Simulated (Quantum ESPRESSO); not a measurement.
TiSe2 under changes of volume

One of the cells (21.671 Å³/atom); the others are scaled copies at fixed shape and fractional positions:

```
CELL_PARAMETERS angstrom
3.53600 0.00000 0.00000
-1.76800 3.06227 0.00000
0.00000 0.00000 6.00400
ATOMIC_POSITIONS crystal
Se 0.66667 0.33333 0.74480
Se 0.33333 0.66667 0.25520
Ti 0.00000 0.00000 0.00000
```

| Property | Result |
| --- | --- |
| Program | Quantum ESPRESSO 7.5 |
| Functional | PBEsol |
| Potentials or basis | PseudoDojo 0.4.1 SR PBEsol standard |
| Cutoff | 1170 eV |
| Density cutoff | 4680 eV |
| k mesh | 9 × 9 × 5 |
| Occupations | fermi-dirac, width 0.05 eV |
| Spin | no spin polarisation |

| volume (Å³/atom) | energy over the lowest point (meV/atom) | pressure (GPa) | largest force (eV/Å) |
| --- | --- | --- | --- |
| 20.371 | 6.44 | 3.2 | 0.561 |
| 20.804 | 0.59 | 1.1 | 0.324 |
| 21.237 | 0.00 | -0.7 | 0.105 |
| 21.671 | 4.14 | -2.3 | 0.098 |
| 22.104 | ? | ? | ? |
| 22.538 | 24.76 | -5.2 | 0.465 |
| 22.971 | 40.42 | -6.4 | 0.630 |

What does the run at 22.104 Å³/atom give?

Energy over the lowest point 12.54 meV/atom; pressure -3.8 GPa; largest force 0.288 eV/Å.

Worked out: A Birch-Murnaghan fit of order 3 (a polynomial in V^(-2/3)) to the other rows has its minimum at 21.07 Å³/atom with B0 = V·E''(V) = 88 GPa and B' = 4.2 at fixed shape and positions, which overstates the stiffness. It gives 12.52 meV/atom at 22.104 Å³/atom, against the run's 12.54, and -dE/dV = -3.8 GPa, against -3.8.

Energies are extrapolated to zero smearing.

Caveats: this functional lacks dispersion, which binds the layers, so the pressure and a relaxed spacing across them are unreliable.

Run times: 7 timed runs behind this (PBEsol single point; inputs of 3 atoms) took 1.7 to 2.5 min of wall time each (median 1.9 min), on one thread of Arm Neoverse V2. Launch command: `OMP_NUM_THREADS=1 pw.x -in pw.in > pw.out`. The hosts were shared with other jobs, which can slow a run.
